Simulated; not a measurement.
# B2W: the cost of one run

Method: DFT PBE, scalar-relativistic, plane waves, PAW.

2 further runs of the same task are left out: 2 that didn't finish.

### 1 The starting structure

The structure is hexagonal, space group P6/mmm (No. 191). Conventional cell: a = 3.020 Å, b = 3.020 Å, c = 3.050 Å, α = 90.00°, β = 90.00°, γ = 120.00°. Around B (site symmetry -6m2) lie 3 B at 1.74 Å and 6 W at 2.32 Å. W (site symmetry 6/mmm) has 12 B at 2.32 Å as nearest neighbours.

As a file:

```cif
data_structure
_symmetry_space_group_name_H-M 'P6/mmm'
_symmetry_Int_Tables_number 191
_cell_length_a 3.0200
_cell_length_b 3.0200
_cell_length_c 3.0500
_cell_angle_alpha 90.000
_cell_angle_beta 90.000
_cell_angle_gamma 120.000
_cell_volume 24.09
loop_
_atom_site_label
_atom_site_type_symbol
_atom_site_symmetry_multiplicity
_atom_site_Wyckoff_symbol
_atom_site_fract_x
_atom_site_fract_y
_atom_site_fract_z
_atom_site_occupancy
B1 B 2 d 0.33333 0.66667 0.50000 1
W1 W 1 a 0.00000 0.00000 0.00000 1
```

Source of the structure: the Crystallography Open Database.

(A quick probe on a coarse mesh, which set the mesh and smearing, is not shown.)

### 3 Rough relaxation on the coarse mesh

File input.yaml:

```yaml
crystal:
  lattice:
    - [3.0199996719, 0.0, 0.0]
    - [-1.509999836, 2.6153964353, 0.0]
    - [0.0, 0.0, 3.049998234]
  atoms:
    - { symbol: B, position: [0.3333333333, 0.6666666667, 0.5] }
    - { symbol: B, position: [0.6666666667, 0.3333333333, 0.5] }
    - { symbol: W, position: [0.0, 0.0, 0.0] }
basis:
  ecutwfc: 420
kpoints:
  mp_grid: { grid: [9, 9, 6] }
hamiltonian:
  xc: pbe
scf:
  occupations: { method: gaussian, width: 0.1 }
output:
  forces: true
  stress: true
  eigenvalues: true
relax:
  adjacent_minimum: "off"
  f_tol: 0.05
  max_steps: 80
  cell: { stress_tol: 0.5 }
```

Command:

```console
dft run input.yaml --threads 2 --pin off --max-ram 5632MiB --backend cpu --events-out ev --progress --plain --runs-dir out
```

Q: Estimate wall time and peak memory on 2 threads of Arm Neoverse V1, shared host.

About 4.5 s, with a peak of 0.3 GiB.
